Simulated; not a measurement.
# ZrGeSe: LAPW beside PAW

Does the method matter for ZrGeSe? The same cell, functional and mesh are run with LAPW, all electrons, frozen-core PAW and datasets made for this crystal.

Program: an electronic-structure code. Level of theory: DFT PBE, scalar-relativistic. These are calculated values, not measurements.

### 1 The system as given

It takes space group P4/nmm (No. 129, tetragonal). Conventional cell: a = 3.706 Å, b = 3.706 Å, c = 8.271 Å, α = 90.00°, β = 90.00°, γ = 90.00°. Zr (site symmetry 4mm) is surrounded by 5 Se at 2.79 to 2.95 Å and 4 Ge at 2.86 Å. Around Ge (site symmetry -4m2) lie 4 Ge at 2.62 Å and 4 Zr at 2.86 Å. Se (site symmetry 4mm) has 5 Zr at 2.79 to 2.95 Å as nearest neighbours.

As a file:

```cif
data_structure
_symmetry_space_group_name_H-M 'P 1'
_symmetry_Int_Tables_number 1
_cell_length_a 3.7060
_cell_length_b 3.7060
_cell_length_c 8.2710
_cell_angle_alpha 90.000
_cell_angle_beta 90.000
_cell_angle_gamma 90.000
_cell_volume 113.60
loop_
_atom_site_label
_atom_site_type_symbol
_atom_site_fract_x
_atom_site_fract_y
_atom_site_fract_z
_atom_site_occupancy
Zr1 Zr 0.00000 0.50000 0.26300 1
Zr2 Zr 0.50000 0.00000 0.73700 1
Ge1 Ge 0.00000 0.00000 0.00000 1
Ge2 Ge 0.50000 0.50000 0.00000 1
Se1 Se 0.00000 0.50000 0.62000 1
Se2 Se 0.50000 0.00000 0.38000 1
```

Structure: COD 1527644, as refined from experiment and not relaxed.

Atoms are numbered in the order of the input: Zr1, Zr2, Ge3, Ge4, Se5, Se6.

### 2 LAPW, all electrons

File input.yaml:

```yaml
crystal:
  lattice:
    - [3.706, 0.0, 0.0]
    - [0.0, 3.706, 0.0]
    - [0.0, 0.0, 8.271]
  atoms:
    - { symbol: Zr, position: [0.0, 0.5, 0.263] }
    - { symbol: Zr, position: [0.5, 0.0, 0.737] }
    - { symbol: Ge, position: [0.0, 0.0, 0.0] }
    - { symbol: Ge, position: [0.5, 0.5, 0.0] }
    - { symbol: Se, position: [0.0, 0.5, 0.62] }
    - { symbol: Se, position: [0.5, 0.0, 0.38] }
kpoints:
  mp_grid: { grid: [6, 6, 3] }
  band_path:
    path:
      - [0.0, 0.0, 0.0]
      - [0.0, 0.5, 0.0]
      - [0.5, 0.5, 0.0]
      - [0.0, 0.0, 0.0]
      - [0.0, 0.0, 0.5]
      - [0.0, 0.5, 0.5]
      - [0.5, 0.5, 0.5]
      - [0.0, 0.0, 0.5]
      - [0.0, 0.5, 0.0]
    npoints: 8
scf:
  occupations: { method: fermi_dirac, width: 0.01 }
hamiltonian:
  xc: pbe
  pseudopotentials: { kind: all_electron, lapw: { basis_error: 0.0005 } }
output:
  forces: true
  stress: true
  eigenvalues: true
  populations: true
  dos: { projected: true, de: 0.2, e_range: [-14, 8] }
```

### 3 Frozen-core PAW

input.yaml: that of step 2 with these lines changed.

```diff
@@ -30,3 +30,3 @@
   xc: pbe
-  pseudopotentials: { kind: all_electron, lapw: { basis_error: 0.0005 } }
+  pseudopotentials: { kind: paw }
 output:
@@ -35,3 +35,5 @@
   eigenvalues: true
+  efg: { contact_densities: true }
   populations: true
+  bader: true
   dos: { projected: true, de: 0.2, e_range: [-14, 8] }
```

### 4 Datasets made for this crystal

input.yaml: that of step 3 with these lines changed.

```diff
@@ -30,3 +30,3 @@
   xc: pbe
-  pseudopotentials: { kind: paw }
+  pseudopotentials: { kind: all_electron, datasets: crystal }
 output:
@@ -36,4 +36 @@
   efg: { contact_densities: true }
-  populations: true
-  bader: true
-  dos: { projected: true, de: 0.2, e_range: [-14, 8] }
```

(Steps that only read results are left out.)

**Question.** What will these runs give? Wanted: pressure; gap; largest force; Bader charges.

**Answer**, as computed:

| quantity | value |
| --- | --- |
| pressure | LAPW 3.08, PAW 3.06, crystal datasets 3.08 GPa |
| gap (LAPW) | none |
| largest force | LAPW 0.070, PAW 0.071, crystal datasets 0.070 eV/Å |
| Bader charges (PAW) | Zr1 +1.61, Ge3 -0.57, Se5 -1.04 e |

At this geometry the cell is under compression of 3.1 GPa, so it would expand if let go. Bands reach the Fermi level, so no gap opens at this level of theory, which can close a small real gap. Zr 4d carries the largest share, 64 %, of the projected states within 0.3 eV of the Fermi level. The projection holds only the free atom's occupied shells (Zr 5s, Zr 4d, Ge 4s, Ge 4p, Se 4s, Se 4p in this range). The field gradient at Ge3, the largest by crystal datasets, is -13.13 by PAW and -13.09 by crystal datasets (10²¹ V/m²), within 5 %. No spin–orbit coupling: at heavy atoms the gradients can be off by tens of per cent for that reason. PAW lies -0.02 GPa from LAPW in pressure. The forces differ by at most 1 meV/Å in a component, on a largest force of 0.070 eV/Å. The price, with the outputs that each input asks for: 88 s for LAPW against 32 s for PAW, about 2.8 to one.

Timing: 3 timed runs behind this (inputs of 6 atoms) took 32 to 88 s of wall time each, on 2 threads (processor not recorded). The program was a development build.
